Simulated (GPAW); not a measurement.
A run of GPAW 26.7.0:

File run.py:

```python
from ase import Atoms
from ase.calculators.mixing import SumCalculator
from ase.filters import FrechetCellFilter
from ase.io import write
from ase.optimize import BFGS
from dftd3.ase import DFTD3
from gpaw import GPAW, PW

atoms = Atoms(['In', 'In', 'As', 'As'],
              cell=[[4.3113997005, 0.0, 0.0],
                    [-2.1556998503, 3.7337816665, 0.0],
                    [0.0, 0.0, 7.08878558]],
              scaled_positions=[[0.3333333333, 0.6666666667, 0.00058814],
                                [0.6666666667, 0.3333333333, 0.50058814],
                                [0.3333333333, 0.6666666667, 0.37491186],
                                [0.6666666667, 0.3333333333, 0.87491186]],
              pbc=True)

calc = GPAW(mode=PW(600),
            xc='revPBE',
            kpts={'size': (7, 7, 4), 'gamma': True},
            occupations={'name': 'fermi-dirac', 'width': 0.05},
            nbands=31,
            convergence={'density': 1e-05, 'forces': 0.0001},
            maxiter=150,
            txt='gpaw.txt')
atoms.calc = SumCalculator([calc, DFTD3(method='revpbe', damping='d3bj')])
opt = BFGS(FrechetCellFilter(atoms), trajectory='relax.traj', logfile='-')
done = opt.run(fmax=0.05, steps=100)
calc.write('gs.gpw')
write('result.traj', atoms)
print('Converged:', done)
print('Cell:', atoms.cell.cellpar().round(4))
print('Volume:', round(atoms.get_volume(), 4))
print(atoms.get_scaled_positions().round(5))
```

Potentials or basis: the program's PAW data sets (release 1.2.1) made for this functional, pw.

Run with:

```console
$ OMP_NUM_THREADS=1 python run.py
```

Hardware: 1 thread of Intel(R) Xeon(R) 6975P-C (Granite Rapids), on a shared host.

**Question.** Estimate the wall time of this run.

**Answer.** Run time: 80 s on 1 thread of Intel(R) Xeon(R) 6975P-C (Granite Rapids), on a shared host, peak memory 0.33 GiB. Counts: scf iterations 32, plane waves 3841, bands 31, k points 28, ion steps 3.
